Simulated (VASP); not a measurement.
A calculation with VASP 6.6.1 of Ge2Pt (ASE script, structure from a POSCAR):

run.py

```python
from ase.calculators.vasp import Vasp
from ase.dft.bandgap import bandgap
from ase.io import read

atoms = read('POSCAR')
calc = Vasp(
    directory='calc',
    xc='pbesol',
    pp='PBE',
    setups={'base': 'minimal', 'Pt': '_GW', 'Ge': '_d_GW'},
    prec='Accurate',
    encut=550,
    ediff=1e-07,
    ismear=0,
    sigma=0.1,
    lreal=False,
    lasph=True,
    nelm=60,
    algo='Fast',
    isif=2,
    lwave=False,
    lcharg=True,
    lelf=True,
    lvhar=True,
    kpts=[5, 5, 9],
    gamma=True,
)
atoms.calc = calc

print('energy (eV):', atoms.get_potential_energy())
print('free energy (eV):', atoms.get_potential_energy(force_consistent=True))
print('forces (eV/A):')
print(atoms.get_forces())
print('stress (eV/A^3, Voigt):', atoms.get_stress())
print('Fermi level (eV):', calc.get_fermi_level())
gap, top, bottom = bandgap(calc)
print('band gap (eV):', gap, 'from (spin, k, band)', top, 'to', bottom)
```

The input POSCAR:

```
Ge2Pt
1.0
    5.7790000000      0.0000000000      0.0000000000
    0.0000000000      6.1970000000      0.0000000000
    0.0000000000      0.0000000000      2.9140000000
Pt Ge
2 4
Direct
    0.5000000000      0.5000000000      0.5000000000
    0.0000000000      0.0000000000      0.0000000000
    0.6700000000      0.8750000000      0.5000000000
    0.3300000000      0.1250000000      0.5000000000
    0.8300000000      0.3750000000      0.0000000000
    0.1700000000      0.6250000000      0.0000000000
```

Potentials or basis: VASP PAW PBE potentials, release 64 (Pt_GW, Ge_d_GW).

Run with:

```sh
$ python run.py
```

Write the same calculation in another form: native input, structure from a POSCAR.

As run:

The input INCAR:

```
SYSTEM = Ge2Pt
ALGO = Normal
EDIFF = 1E-6
ENCUT = 550
GGA = PS
ISIF = 2
ISMEAR = 0
LASPH = .TRUE.
LCHARG = .FALSE.
LREAL = .FALSE.
LWAVE = .FALSE.
NBANDS = 47
NELM = 100
PREC = Accurate
SIGMA = 0.1
```

Contents of KPOINTS:

```
k-points
0
G
  5 5 9
  0 0 0
```

File POSCAR:

```
Ge2Pt
5.779
    1.000000000000      0.000000000000      0.000000000000
    0.000000000000      1.072330853089      0.000000000000
    0.000000000000      0.000000000000      0.504239487801
Pt Ge
2 4
Direct
    0.5000000000      0.5000000000      0.5000000000
    0.0000000000      0.0000000000      0.0000000000
    0.6700000000      0.8750000000      0.5000000000
    0.3300000000      0.1250000000      0.5000000000
    0.8300000000      0.3750000000      0.0000000000
    0.1700000000      0.6250000000      0.0000000000
```

Potentials or basis: VASP PAW PBE potentials, release 64 (Pt_GW, Ge_d_GW).

The run is started by

```console
$ cat potpaw_PBE.64/Pt_GW/POTCAR potpaw_PBE.64/Ge_d_GW/POTCAR > POTCAR
$ mpirun -np 1 vasp_std > vasp.out
```

Both were run:

|  | ASE script, structure from a POSCAR | native input, structure from a POSCAR |
| --- | --- | --- |
| Pressure | 0.2 GPa | 0.2 GPa |
| Largest force | 0.272 eV/Å | 0.272 eV/Å |
| Band gap on the k mesh | none (metal or under the smearing width) | none (metal or under the smearing width) |

Keys that steer only the numerical path or the files written may differ.

Caveat: the PAW data sets were made with another functional, which shifts forces and pressure a little.

Time and hardware: of two timed runs behind this (PBEsol single point; inputs of 6 atoms), the shorter took 2.1 min of wall time and the longer 4.4 min, on one MPI rank of Intel Xeon 6975P-C (Granite Rapids). The hosts were shared with other jobs.
